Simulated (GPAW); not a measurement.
Write an ASE script for GPAW 26.7.0 that does the following.

```
Task                : equation of state
Functional          : LDA
Potentials or basis : the program's PAW data sets (release 1.2.1) made for this functional
Cutoff              : 800 eV
Basis               : pw
k mesh              : 5 × 5 × 5
Occupations         : fermi-dirac, width 0.05 eV
Spin                : no spin polarisation
Maxiter             : 150
Eos scales          : [0.94, 0.96, 0.98, 1.0, 1.02, 1.04, 1.06]
```

Zr2O:

```
Zr O
1.0
     4.87635    0.00000    0.00000
     0.00000    4.87635    0.00000
     0.00000    0.00000    4.87635
Zr O
4 2
Direct
  0.75000 0.75000 0.75000
  0.25000 0.75000 0.25000
  0.75000 0.25000 0.25000
  0.25000 0.25000 0.75000
  0.50000 0.50000 0.50000
  0.00000 0.00000 0.00000
```

The cell comes from a database or a generator and needn't be the stable form of this composition.

The input as run:

run.py

```python
from ase import Atoms
from ase.eos import EquationOfState
from ase.io import Trajectory
from ase.units import GPa
from gpaw import GPAW, PW

atoms = Atoms(['Zr', 'Zr', 'Zr', 'Zr', 'O', 'O'],
              cell=[[4.876349, 0.0, 0.0],
                    [0.0, 4.876349, 0.0],
                    [0.0, 0.0, 4.876349]],
              scaled_positions=[[0.75, 0.75, 0.75],
                                [0.25, 0.75, 0.25],
                                [0.75, 0.25, 0.25],
                                [0.25, 0.25, 0.75],
                                [0.5, 0.5, 0.5],
                                [0.0, 0.0, 0.0]],
              pbc=True)

traj = Trajectory('eos.traj', 'w')
volumes, energies = [], []
for x in [0.94, 0.96, 0.98, 1.0, 1.02, 1.04, 1.06]:
    a = atoms.copy()
    a.set_cell(atoms.cell * x**(1 / 3), scale_atoms=True)
    calc = GPAW(mode=PW(800),
                xc='LDA',
                kpts={'size': (5, 5, 5), 'gamma': True},
                occupations={'name': 'fermi-dirac', 'width': 0.05},
                nbands=54,
                convergence={'density': 1e-05, 'energy': 1e-05},
                maxiter=150,
                txt=f'eos-{x:.2f}.txt')
    a.calc = calc
    energies.append(a.get_potential_energy(force_consistent=True))
    volumes.append(a.get_volume())
    p = -a.get_stress()[:3].mean() / GPa
    calc.write(f'eos-{x:.2f}.gpw')
    traj.write(a)
    print(f'{x:.2f} {volumes[-1]:10.4f} A^3 {energies[-1]:14.6f} eV {p:9.3f} GPa', flush=True)

v0, e0, B = EquationOfState(volumes, energies, eos='birchmurnaghan').fit()
print(f'V0 = {v0:.4f} A^3, E0 = {e0:.6f} eV, B0 = {B / GPa:.2f} GPa')
```

Potentials or basis: the program's PAW data sets (release 1.2.1) made for this functional, pw.

The run is started by

```console
$ OMP_NUM_THREADS=1 python run.py
```

Results of the run:

```json
{"Equilibrium volume": "17.86 Å³/atom (rough: see the caveat)", "Bulk modulus": "151 GPa (rough)"}
```

Caveat: the minimum lies near or beyond the end of the volumes run.

Wall time 6 min on 1 thread of Arm Neoverse V2 (shared host), peak memory 0.57 GiB.
